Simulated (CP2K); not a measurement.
Runs of CP2K 2026.2 on Au. The structure is cubic, space group Fm-3m (No. 225). The conventional cell has a = 4.070 Å, b = 4.070 Å, c = 4.070 Å, α = 90.00°, β = 90.00°, γ = 90.00°. Au (site symmetry m-3m) is surrounded by 12 Au at 2.88 Å. 

| task | level | potentials or basis | cell | smearing | EPS_DEFAULT | k points reduced by the point group | NGRIDS | potentials | hirshfeld SHAPE_FUNCTION | gap on the mesh (eV) | pressure (GPa) | V0 of scaled cells (Å³/atom) | B0 (GPa) |
| --- | --- | --- | --- | --- | --- | --- | --- | --- | --- | --- | --- | --- | --- |
| atomic charges | AM05 | POTENTIAL_UZH Au GTH-PBE-q11; TZVP-MOLOPT-PBE-GTH basis | as given | fermi-dirac 0.05 eV | 1.0E-9 | yes | 5 | Au GTH-PBE-q11 of POTENTIAL_UZH | DENSITY | none | 7.5 | - | - |
| atomic charges | PBE | POTENTIAL_UZH Au GTH-PBE-q11; TZVP-MOLOPT-PBE-GTH basis | as given | fermi-dirac 0.05 eV | 1.0E-9 | yes | 5 | Au GTH-PBE-q11 of POTENTIAL_UZH | DENSITY | none | 16.3 | - | - |
| atomic charges | TPSS | POTENTIAL_UZH Au GTH-PBE-q11; TZVP-MOLOPT-PBE-GTH basis | as given | fermi-dirac 0.05 eV | 1.0E-9 | yes | 5 | Au GTH-PBE-q11 of POTENTIAL_UZH | DENSITY | none | 9.2 | - | - |
| equation of state | PBEsol | POTENTIAL_UZH Au GTH-PBE-q11; TZVP-MOLOPT-PBE-GTH basis | as given | fermi-dirac 0.0259 eV | 1.0E-9 | yes | 5 | Au GTH-PBE-q11 of POTENTIAL_UZH | - | - | - | (b) | 170 |
| relaxation of cell and atoms | LDA | GTH_POTENTIALS Au GTH-PADE-q11; TZVP-MOLOPT-PBE-GTH basis | relaxed | fermi-dirac 0.05 eV | 1.0E-10 | - | 4 | Au GTH-PADE-q11 of GTH_POTENTIALS | - | none | 0.0 | - | - |
| single point | PBE | POTENTIAL_UZH Au GTH-PBE-q11; TZVP-MOLOPT-PBE-GTH basis | as given | gaussian 0.012 eV | 1.0E-10 | yes | 4 | Au GTH-PBE-q11 of POTENTIAL_UZH | - | none | 16.3 | - | - |
| equation of state | LDA | GTH_POTENTIALS Au GTH-PADE-q11; TZVP-MOLOPT-PBE-GTH basis | as given | fermi-dirac 0.05 eV | 1.0E-9 | yes | 5 | Au GTH-PADE-q11 of GTH_POTENTIALS | - | - | - | 17.06 | (a) |
| band structure | LDA | GTH_POTENTIALS Au GTH-PADE-q11; TZVP-MOLOPT-PBE-GTH basis | as given | fermi-dirac 0.01 eV | 1.0E-9 | yes | 4 | Au GTH-PADE-q11 of GTH_POTENTIALS | - | none | 2.4 | - | - |

Alike in all rows: no spin polarisation; k mesh 11 × 11 × 11.

Task: Estimate the missing entries.

Result: (a) 186; (b) 17.64.

Caveats: with these potentials and basis sets, volumes of gold and of layered tellurides can stand 1.5 % and more from those of plane-wave programs; the basis of atomic orbitals isn't converged, which shifts pressures, moduli and gaps; the potentials were made for another functional, which shifts forces and pressure (some runs); the run breaks the cell's symmetry a little (some runs); so large a pressure means that the cell lies far from this level's equilibrium, or that cutoff or potentials fall short (some runs).

A k mesh can miss the band edges, and the runs leave out spin-orbit coupling on Au.

A gap of «none» marks a metal or a gap under the smearing width.

Not every run made on this cell is shown here.

Run times: 8 timed runs behind this needed 80 s to 6.8 min of wall time each (median 2.4 min), on 1 to 2 threads of various Arm Neoverse and Intel Xeon processors. For example: LDA band structure, 1.8 min on one thread; PBE single point, 2 min on one thread; LDA cell relaxation, 5.9 min on one thread; PBEsol equation of state, 6.5 min on 2 threads; LDA equation of state, 6.8 min on 2 threads. The times give a sense of scale, and aren't a controlled comparison. The hosts were shared, so the times are rough.
